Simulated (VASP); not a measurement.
# BeS: molecular dynamics at constant enthalpy

BeS, F-43m (no. 216), 216 atoms in the cell. PBE, molecular dynamics; PAW potentials S, Be (PBE set).

Ensemble: NpH; Starting temperature (K): 700; Forces from: machine-learned force field; Force field trained on: 32 atoms, 2x2x2 mesh.

## Input

INCAR.step1:
```
SYSTEM = BeS
IBRION = 0
ISIF = 3
ISYM = 0
LANGEVIN_GAMMA = 5 5
LANGEVIN_GAMMA_L = 5
MDALGO = 3
ML_LMLFF = .TRUE.
ML_MODE = run
ML_OUTBLOCK = 10
NSW = 5000
PMASS = 500
POTIM = 1.0
RANDOM_SEED = 914100 0 0
TEBEG = 700
TEEND = 700
```

INCAR.step2, as INCAR.step1 but for:
```
- LANGEVIN_GAMMA = 5 5
- LANGEVIN_GAMMA_L = 5
- NSW = 5000
+ LANGEVIN_GAMMA = 0 0
+ LANGEVIN_GAMMA_L = 0
+ NSW = 20000
```

KPOINTS:
```
k-points
0
Gamma
  1 1 1
```

POSCAR.step1:
```
BeS
1.0
   14.5500000000      0.0000000000      0.0000000000
    0.0000000000     14.5500000000      0.0000000000
    0.0000000000      0.0000000000     14.5500000000
S Be
108 108
Direct
    0.0833333333      0.0833333333      0.0833333333
    0.0833333333      0.0833333333      0.4166666667
    0.0833333333      0.0833333333      0.7500000000
    0.0833333333      0.4166666667      0.0833333333
    0.0833333333      0.4166666667      0.4166666667
    0.0833333333      0.4166666667      0.7500000000
    0.0833333333      0.7500000000      0.0833333333
    0.0833333333      0.7500000000      0.4166666667
    0.0833333333      0.7500000000      0.7500000000
    0.4166666667      0.0833333333      0.0833333333
    0.4166666667      0.0833333333      0.4166666667
    0.4166666667      0.0833333333      0.7500000000
    0.4166666667      0.4166666667      0.0833333333
    0.4166666667      0.4166666667      0.4166666667
    0.4166666667      0.4166666667      0.7500000000
    0.4166666667      0.7500000000      0.0833333333
    0.4166666667      0.7500000000      0.4166666667
    0.4166666667      0.7500000000      0.7500000000
    0.7500000000      0.0833333333      0.0833333333
    0.7500000000      0.0833333333      0.4166666667
    0.7500000000      0.0833333333      0.7500000000
    0.7500000000      0.4166666667      0.0833333333
    0.7500000000      0.4166666667      0.4166666667
    0.7500000000      0.4166666667      0.7500000000
    0.7500000000      0.7500000000      0.0833333333
    0.7500000000      0.7500000000      0.4166666667
    0.7500000000      0.7500000000      0.7500000000
    0.0833333333      0.2500000000      0.2500000000
    0.0833333333      0.2500000000      0.5833333333
    0.0833333333      0.2500000000      0.9166666667
    0.0833333333      0.5833333333      0.2500000000
    0.0833333333      0.5833333333      0.5833333333
    0.0833333333      0.5833333333      0.9166666667
    0.0833333333      0.9166666667      0.2500000000
    0.0833333333      0.9166666667      0.5833333333
    0.0833333333      0.9166666667      0.9166666667
    0.4166666667      0.2500000000      0.2500000000
    0.4166666667      0.2500000000      0.5833333333
    0.4166666667      0.2500000000      0.9166666667
    0.4166666667      0.5833333333      0.2500000000
    0.4166666667      0.5833333333      0.5833333333
    0.4166666667      0.5833333333      0.9166666667
    0.4166666667      0.9166666667      0.2500000000
    0.4166666667      0.9166666667      0.5833333333
    0.4166666667      0.9166666667      0.9166666667
    0.7500000000      0.2500000000      0.2500000000
    0.7500000000      0.2500000000      0.5833333333
    0.7500000000      0.2500000000      0.9166666667
    0.7500000000      0.5833333333      0.2500000000
    0.7500000000      0.5833333333      0.5833333333
    0.7500000000      0.5833333333      0.9166666667
    0.7500000000      0.9166666667      0.2500000000
    0.7500000000      0.9166666667      0.5833333333
    0.7500000000      0.9166666667      0.9166666667
    0.2500000000      0.0833333333      0.2500000000
    0.2500000000      0.0833333333      0.5833333333
    0.2500000000      0.0833333333      0.9166666667
    0.2500000000      0.4166666667      0.2500000000
    0.2500000000      0.4166666667      0.5833333333
    0.2500000000      0.4166666667      0.9166666667
    0.2500000000      0.7500000000      0.2500000000
    0.2500000000      0.7500000000      0.5833333333
    0.2500000000      0.7500000000      0.9166666667
    0.5833333333      0.0833333333      0.2500000000
    0.5833333333      0.0833333333      0.5833333333
    0.5833333333      0.0833333333      0.9166666667
    0.5833333333      0.4166666667      0.2500000000
    0.5833333333      0.4166666667      0.5833333333
    0.5833333333      0.4166666667      0.9166666667
[... 95 lines left out ...]
    0.1666666667      0.0000000000      0.8333333333
    0.1666666667      0.3333333333      0.1666666667
    0.1666666667      0.3333333333      0.5000000000
    0.1666666667      0.3333333333      0.8333333333
    0.1666666667      0.6666666667      0.1666666667
    0.1666666667      0.6666666667      0.5000000000
    0.1666666667      0.6666666667      0.8333333333
    0.5000000000      0.0000000000      0.1666666667
    0.5000000000      0.0000000000      0.5000000000
    0.5000000000      0.0000000000      0.8333333333
    0.5000000000      0.3333333333      0.1666666667
    0.5000000000      0.3333333333      0.5000000000
    0.5000000000      0.3333333333      0.8333333333
    0.5000000000      0.6666666667      0.1666666667
    0.5000000000      0.6666666667      0.5000000000
    0.5000000000      0.6666666667      0.8333333333
    0.8333333333      0.0000000000      0.1666666667
    0.8333333333      0.0000000000      0.5000000000
    0.8333333333      0.0000000000      0.8333333333
    0.8333333333      0.3333333333      0.1666666667
    0.8333333333      0.3333333333      0.5000000000
    0.8333333333      0.3333333333      0.8333333333
    0.8333333333      0.6666666667      0.1666666667
    0.8333333333      0.6666666667      0.5000000000
    0.8333333333      0.6666666667      0.8333333333
    0.1666666667      0.1666666667      0.0000000000
    0.1666666667      0.1666666667      0.3333333333
    0.1666666667      0.1666666667      0.6666666667
    0.1666666667      0.5000000000      0.0000000000
    0.1666666667      0.5000000000      0.3333333333
    0.1666666667      0.5000000000      0.6666666667
    0.1666666667      0.8333333333      0.0000000000
    0.1666666667      0.8333333333      0.3333333333
    0.1666666667      0.8333333333      0.6666666667
    0.5000000000      0.1666666667      0.0000000000
    0.5000000000      0.1666666667      0.3333333333
    0.5000000000      0.1666666667      0.6666666667
    0.5000000000      0.5000000000      0.0000000000
    0.5000000000      0.5000000000      0.3333333333
    0.5000000000      0.5000000000      0.6666666667
    0.5000000000      0.8333333333      0.0000000000
    0.5000000000      0.8333333333      0.3333333333
    0.5000000000      0.8333333333      0.6666666667
    0.8333333333      0.1666666667      0.0000000000
    0.8333333333      0.1666666667      0.3333333333
    0.8333333333      0.1666666667      0.6666666667
    0.8333333333      0.5000000000      0.0000000000
    0.8333333333      0.5000000000      0.3333333333
    0.8333333333      0.5000000000      0.6666666667
    0.8333333333      0.8333333333      0.0000000000
    0.8333333333      0.8333333333      0.3333333333
    0.8333333333      0.8333333333      0.6666666667
```

Commands (each step's output is kept before the next begins):
```
cat potpaw_PBE.64/S/POTCAR potpaw_PBE.64/Be/POTCAR > POTCAR
cp ../ML_FF ML_FF
cp INCAR.step1 INCAR
cp POSCAR.step1 POSCAR
mpirun -np 8 vasp_std > vasp.out
cp CONTCAR POSCAR
cp ../ML_FF ML_FF
cp INCAR.step2 INCAR
mpirun -np 8 vasp_std > vasp.out
```

## Result

- Mean volume (Å³/atom): 14.820
- Mean temperature (K): 682
- Standard error of the mean temperature (K): 0.2
- Spread of the conserved energy (meV/atom): 0.05
- Standard error of the mean volume (Å³/atom): 0.0022
- Mean pressure (GPa): 0.00
- First-shell coordination: Be-Be 12.0, Be-S 4.0
- Force error on the training data (eV/Å): 0.010
- Energy error on the training data (eV/atom): 0.0002

Course of the run:

| Time (fs) | Temperature (K) | Potential energy less the first (meV/atom) | Conserved energy less the first (meV/atom) | Volume (Å³/atom) |
|---|---|---|---|---|
| 10 | 645 | 0.0 | 0.00 | 14.738 |
| 1520 | 727 | -10.7 | -0.01 | 14.802 |
| 3030 | 693 | -6.3 | -0.02 | 14.890 |
| 4550 | 690 | -5.9 | -0.00 | 14.923 |
| 6230 | 646 | -0.1 | -0.00 | 14.848 |
| 7740 | 657 | -1.6 | 0.00 | 14.974 |
| 9250 | 671 | -3.4 | -0.01 | 14.928 |
| 10760 | 689 | -5.7 | -0.00 | 14.818 |
| 12270 | 628 | 2.3 | 0.00 | 14.657 |
| 13780 | 695 | -6.6 | -0.01 | 14.682 |
| 15460 | 642 | 0.4 | -0.01 | 14.710 |
| 16980 | 666 | -2.7 | -0.00 | 14.639 |
| 18490 | 675 | -3.9 | -0.01 | 14.795 |
| 20000 | 671 | -3.5 | -0.01 | 14.977 |

REPORT:
```
MDALGO =   3
        LANGEVIN_GAMMA =     0.000    0.000
      LANGEVIN_GAMMA_L =     0.000
               SCALING =       0
                 CNEXP =     9.000   14.000
                 PMASS =   500.00000
   LATTICE_CONSTRAINTS =   T T T (X,Y,Z) = 9 degree(s) of freedom
           RANDOM_SEED =            914100                0                0

   original number of atomic DOF:        648
   number of independent constraints:      0
   number of active DOF:                 648

========================================
         MD step No.      10
========================================

   p_b>      0.000     -0.420      6.041      5.621

   t_b>    700.000    642.910    800.445    645.068

  >Energies
                    E_tot             E_pot             E_kin               EPS                ES
   e_b>   -0.10426800E+04   -0.10609406E+04    0.18260648E+02    0.00000000E+00    0.00000000E+00

           RANDOM_SEED =            914100            13140                0

[... steps left out ...]

========================================
         MD step No.   20000
========================================

   p_b>      0.000    -14.335      6.146     -8.189

   t_b>    700.000    667.119    984.478    671.466

  >Energies
                    E_tot             E_pot             E_kin               EPS                ES
   e_b>   -0.10426816E+04   -0.10616896E+04    0.19007945E+02    0.00000000E+00    0.00000000E+00

           RANDOM_SEED =            914100           280000               26
```

REPORT.step1:
```
MDALGO =   3
        LANGEVIN_GAMMA =     5.000    5.000
      LANGEVIN_GAMMA_L =     5.000
               SCALING =       0
                 CNEXP =     9.000   14.000
                 PMASS =   500.00000
   LATTICE_CONSTRAINTS =   T T T (X,Y,Z) = 9 degree(s) of freedom
           RANDOM_SEED =            914100                0                0

   original number of atomic DOF:        648
   number of independent constraints:      0
   number of active DOF:                 648

  Atomic velocities initialized by STEP_tb

  Lattice velocities initialized by STEP_tb

========================================
         MD step No.      10
========================================

   p_b>      0.000     21.979      4.398     26.377

   t_b>    700.000    431.255    783.675    436.082

  >Energies
                    E_tot             E_pot             E_kin               EPS                ES
   e_b>   -0.10618827E+04   -0.10742273E+04    0.12344667E+02    0.00000000E+00    0.00000000E+00

           RANDOM_SEED =            914100            14454                0

[... steps left out ...]

========================================
         MD step No.    5000
========================================

   p_b>      0.000     -1.266      6.695      5.428

   t_b>    700.000    706.764    762.166    707.523

  >Energies
                    E_tot             E_pot             E_kin               EPS                ES
   e_b>   -0.10427172E+04   -0.10627458E+04    0.20028627E+02    0.00000000E+00    0.00000000E+00

           RANDOM_SEED =            914100           571314                6
```

OSZICAR:
```
10 T=   645. E= -.10426800E+04 F= -.10609406E+04 E0= -.10609406E+04  EK= 0.18261E+02 SP= 0.00E+00 SK= 0.00E+00
     20 T=   665. E= -.10426833E+04 F= -.10615126E+04 E0= -.10615126E+04  EK= 0.18829E+02 SP= 0.00E+00 SK= 0.00E+00
     30 T=   661. E= -.10426819E+04 F= -.10613910E+04 E0= -.10613910E+04  EK= 0.18709E+02 SP= 0.00E+00 SK= 0.00E+00
     40 T=   664. E= -.10426818E+04 F= -.10614819E+04 E0= -.10614819E+04  EK= 0.18800E+02 SP= 0.00E+00 SK= 0.00E+00
     50 T=   692. E= -.10426824E+04 F= -.10622837E+04 E0= -.10622837E+04  EK= 0.19601E+02 SP= 0.00E+00 SK= 0.00E+00
     60 T=   735. E= -.10426833E+04 F= -.10634980E+04 E0= -.10634980E+04  EK= 0.20815E+02 SP= 0.00E+00 SK= 0.00E+00
     70 T=   727. E= -.10426841E+04 F= -.10632561E+04 E0= -.10632561E+04  EK= 0.20572E+02 SP= 0.00E+00 SK= 0.00E+00
     80 T=   641. E= -.10426801E+04 F= -.10608346E+04 E0= -.10608346E+04  EK= 0.18154E+02 SP= 0.00E+00 SK= 0.00E+00
     90 T=   627. E= -.10426810E+04 F= -.10604438E+04 E0= -.10604438E+04  EK= 0.17763E+02 SP= 0.00E+00 SK= 0.00E+00
    100 T=   674. E= -.10426835E+04 F= -.10617508E+04 E0= -.10617508E+04  EK= 0.19067E+02 SP= 0.00E+00 SK= 0.00E+00
[... left out ...]
  16920 T=   687. E= -.10426823E+04 F= -.10621269E+04 E0= -.10621269E+04  EK= 0.19445E+02 SP= 0.00E+00 SK= 0.00E+00
  17440 T=   681. E= -.10426840E+04 F= -.10619527E+04 E0= -.10619527E+04  EK= 0.19269E+02 SP= 0.00E+00 SK= 0.00E+00
  17950 T=   648. E= -.10426810E+04 F= -.10610318E+04 E0= -.10610318E+04  EK= 0.18351E+02 SP= 0.00E+00 SK= 0.00E+00
  18460 T=   688. E= -.10426806E+04 F= -.10621447E+04 E0= -.10621447E+04  EK= 0.19464E+02 SP= 0.00E+00 SK= 0.00E+00
  18970 T=   680. E= -.10426817E+04 F= -.10619439E+04 E0= -.10619439E+04  EK= 0.19262E+02 SP= 0.00E+00 SK= 0.00E+00
  19490 T=   672. E= -.10426825E+04 F= -.10617098E+04 E0= -.10617098E+04  EK= 0.19027E+02 SP= 0.00E+00 SK= 0.00E+00
  20000 T=   671. E= -.10426816E+04 F= -.10616896E+04 E0= -.10616896E+04  EK= 0.19008E+02 SP= 0.00E+00 SK= 0.00E+00
```

OSZICAR.step1:
```
10 T=   436. E= -.10618827E+04 F= -.10742273E+04 E0= -.10742273E+04  EK= 0.12345E+02 SP= 0.00E+00 SK= 0.00E+00
     20 T=   274. E= -.10610511E+04 F= -.10688156E+04 E0= -.10688156E+04  EK= 0.77645E+01 SP= 0.00E+00 SK= 0.00E+00
     30 T=   372. E= -.10602996E+04 F= -.10708333E+04 E0= -.10708333E+04  EK= 0.10534E+02 SP= 0.00E+00 SK= 0.00E+00
     40 T=   314. E= -.10591252E+04 F= -.10680089E+04 E0= -.10680089E+04  EK= 0.88837E+01 SP= 0.00E+00 SK= 0.00E+00
     50 T=   359. E= -.10584872E+04 F= -.10686365E+04 E0= -.10686365E+04  EK= 0.10149E+02 SP= 0.00E+00 SK= 0.00E+00
     60 T=   509. E= -.10576570E+04 F= -.10720756E+04 E0= -.10720756E+04  EK= 0.14419E+02 SP= 0.00E+00 SK= 0.00E+00
     70 T=   481. E= -.10568242E+04 F= -.10704315E+04 E0= -.10704315E+04  EK= 0.13607E+02 SP= 0.00E+00 SK= 0.00E+00
     80 T=   416. E= -.10563852E+04 F= -.10681542E+04 E0= -.10681542E+04  EK= 0.11769E+02 SP= 0.00E+00 SK= 0.00E+00
     90 T=   501. E= -.10552885E+04 F= -.10694785E+04 E0= -.10694785E+04  EK= 0.14190E+02 SP= 0.00E+00 SK= 0.00E+00
    100 T=   530. E= -.10539204E+04 F= -.10689167E+04 E0= -.10689167E+04  EK= 0.14996E+02 SP= 0.00E+00 SK= 0.00E+00
[... left out ...]
   4230 T=   718. E= -.10420014E+04 F= -.10623338E+04 E0= -.10623338E+04  EK= 0.20332E+02 SP= 0.00E+00 SK= 0.00E+00
   4360 T=   725. E= -.10430682E+04 F= -.10635891E+04 E0= -.10635891E+04  EK= 0.20521E+02 SP= 0.00E+00 SK= 0.00E+00
   4490 T=   715. E= -.10421872E+04 F= -.10624232E+04 E0= -.10624232E+04  EK= 0.20236E+02 SP= 0.00E+00 SK= 0.00E+00
   4620 T=   651. E= -.10419587E+04 F= -.10603912E+04 E0= -.10603912E+04  EK= 0.18433E+02 SP= 0.00E+00 SK= 0.00E+00
   4740 T=   706. E= -.10422951E+04 F= -.10622827E+04 E0= -.10622827E+04  EK= 0.19988E+02 SP= 0.00E+00 SK= 0.00E+00
   4870 T=   679. E= -.10419976E+04 F= -.10612207E+04 E0= -.10612207E+04  EK= 0.19223E+02 SP= 0.00E+00 SK= 0.00E+00
   5000 T=   708. E= -.10427172E+04 F= -.10627458E+04 E0= -.10627458E+04  EK= 0.20029E+02 SP= 0.00E+00 SK= 0.00E+00
```

Limits: the forces come from a machine-learned force field (ML_FF) trained on 32 atoms, 2x2x2 mesh in a run that isn't shown, not from a calculation at each step.

VASP 6.6.1 took 132 s on 8 cores (AMD EPYC 9R45 (Zen 5)), a shared host.
